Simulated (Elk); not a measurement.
An Elk run on YSb with settings drawn from a wide range, so not all are converged; totals and levels move with the basis, and no second program has checked them. These are results of DFT, PBE, all-electron APW+lo, Dirac cores, scalar-relativistic bands (Elk 11.2.3 with local patches), not measurements. Elk's input is in atomic units.

Command: `OMP_NUM_THREADS=1 elk` The run took 45 s on 1 thread of Arm Neoverse N1, with other jobs on the host, peak memory 0.09 GiB.

```
tasks
  0
  110
  115
  10

xctype
  20

rgkmax
  7.5

gmaxvr
  14

lmaxapw
  9

lmaxo
  8

lmaxi
  3

nrmtscf
  2

nempty
  4

epspot
  1e-06

epsengy
  0.0001

maxscl
  60

swidth
  0.0005

stype
  3

lradstp
  4

mixtype
  3

hmaxvr
  4

tforce
  .false.

autolinengy
  .true.

sppath
  './'

avec
  0.00000000000 5.86908990053 5.86908990053
  5.86908990053 0.00000000000 5.86908990053
  5.86908990053 5.86908990053 0.00000000000

atoms
  2
  'Y.in'
  1
  0.500000000000 0.500000000000 0.500000000000   0.000 0.000 0.000
  'Sb.in'
  1
  0.000000000000 0.000000000000 0.000000000000   0.000 0.000 0.000

ngridk
  9 9 9

wplot
  120 100 1
  -0.55 0.3
```

Muffin-tin radii in the species files: Sb 2.60, Y 2.60 bohr.

The cell is the one relaxed in the Materials Project (mp-215), not relaxed further here; entries there can be hypothetical.

No spin–orbit coupling, which matters for the heavy atoms here.

**Question.** What does the run give?

**Answer.** It converged; total energy -9869.4395 Ha, charge error 0.0008 e; sphere charges Y1 36.73, Sb2 49.21 e; gap none; Y1 core levels 1s 16855.5, 2s 2305.1, 2p1/2 2103.7, 2p3/2 2027.0, 3s 363.8, 3p1/2 289.7, 3p3/2 277.7, 3d3/2 147.4, 3d5/2 145.2 eV below the Fermi level; 17 SCF iterations.
